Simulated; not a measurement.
The system is TaSe2.

```
CELL_PARAMETERS angstrom
3.50985 0.00000 0.00000
-1.75492 3.03962 0.00000
0.00000 0.00000 6.59960
ATOMIC_POSITIONS crystal
Ta 0.00000 0.00000 0.00000
Se 0.33333 0.66667 0.24661
Se 0.66667 0.33333 0.75339
```

The cell is a database's computed one.

Base run:

```yaml
Program: an electronic-structure code
Functional: RPBE
Potentials_or_basis: built-in PAW
Cutoff: "420 eV (not typed: the program's choice for these potentials)"
k_mesh: 9 × 9 × 4
Occupations: fermi-dirac, width 0.05 eV
Spin: no spin polarisation
```

Its results: band gap on the k mesh none (metal or under the smearing width); pressure 3.5 GPa; largest force 0.397 eV/Å.

Question: The run is repeated on the same cell with these changes: functional from RPBE to LDA; hubbard terms from none to Ta d U = 3 eV; hubbard projectors from none to ortho-atomic (the default). What comes out?

Answer: Band gap on the k mesh none (metal or under the smearing width); pressure -3.8 GPa; largest force 0.142 eV/Å.

Several settings changed at once, so the effect can't be laid on one alone.

Caveats: spin-orbit coupling is left out, which moves the levels of the heavy elements; the PAW data sets come from PBE, with cores solved anew for the run's functional, which leaves a small shift of forces and pressure; this functional lacks dispersion, which binds the layers, so the pressure and a relaxed spacing across them are unreliable (some runs); U without spin polarisation on a metal has little footing (some runs).

Wall-clock times with 3 atoms in the input: RPBE band structure, 5.5 s; LDA+U band structure, 9.3 s. They ran on 2 threads of Arm Neoverse V1. Launch command: `dft run input.yaml --threads 2 --pin off --max-ram 5120MiB --backend cpu --events-out ev --progress --plain --runs-dir out`. This isn't a like-for-like benchmark. The hosts were shared with other jobs. The program was a development build.
